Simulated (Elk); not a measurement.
An Elk run on TbSb with settings drawn from a wide range, so not all are converged; totals and levels move with the basis, and no second program has checked them. Level of theory: DFT, Wu-Cohen GGA, all-electron APW+lo, Dirac cores, scalar-relativistic bands (Elk 11.2.3 with local patches). Elk's input is in atomic units.

Command: `OMP_NUM_THREADS=1 elk`

```
tasks
  0
  110
  115
  15
  10
  21
  33
  43
  53
  73

xctype
  26

rgkmax
  6.5

gmaxvr
  16

lmaxapw
  9

lmaxo
  7

lmaxi
  3

nrmtscf
  1

nempty
  4

epspot
  1e-05

epsengy
  1e-05

maxscl
  60

swidth
  0.0005

stype
  0

lradstp
  2

mixtype
  3

hmaxvr
  4

reducebf
  0.5

spinpol
  .true.

tforce
  .true.

autolinengy
  .true.

sppath
  './'

avec
  0.00000000000 5.87455373540 5.87455373540
  5.87455373540 0.00000000000 5.87455373540
  5.87455373540 5.87455373540 0.00000000000

atoms
  2
  'Tb.in'
  1
  0.500000000000 0.500000000000 0.500000000000   0.000 0.000 -0.200
  'Sb.in'
  1
  0.000000000000 0.000000000000 0.000000000000   0.000 0.000 0.000

ngridk
  9 9 9

wplot
  120 100 1
  -0.55 0.3

plot1d
  8 30
  0.0000000000 0.0000000000 0.0000000000
  0.5000000000 0.0000000000 0.5000000000
  0.6250000000 0.2500000000 0.6250000000
  0.3750000000 0.3750000000 0.7500000000
  0.0000000000 0.0000000000 0.0000000000
  0.5000000000 0.5000000000 0.5000000000
  0.5000000000 0.2500000000 0.7500000000
  0.5000000000 0.0000000000 0.5000000000

plot3d
  0 0 0
  1 0 0
  0 1 0
  0 0 1
  22 22 22
```

Muffin-tin radii in the species files: Sb 2.60, Tb 2.80 bohr.

The cell is the one relaxed in the Materials Project (mp-2724), not relaxed further here; entries there can be hypothetical.

What does the run give?

It refused before any iteration.
```
Error(init0): requested spin-polarised run with spin-unpolarised
 exchange-correlation functional
```

Timing: the Elk run behind this (2 atoms in its input) lasted 0.02 s of wall time on one thread (processor not recorded).
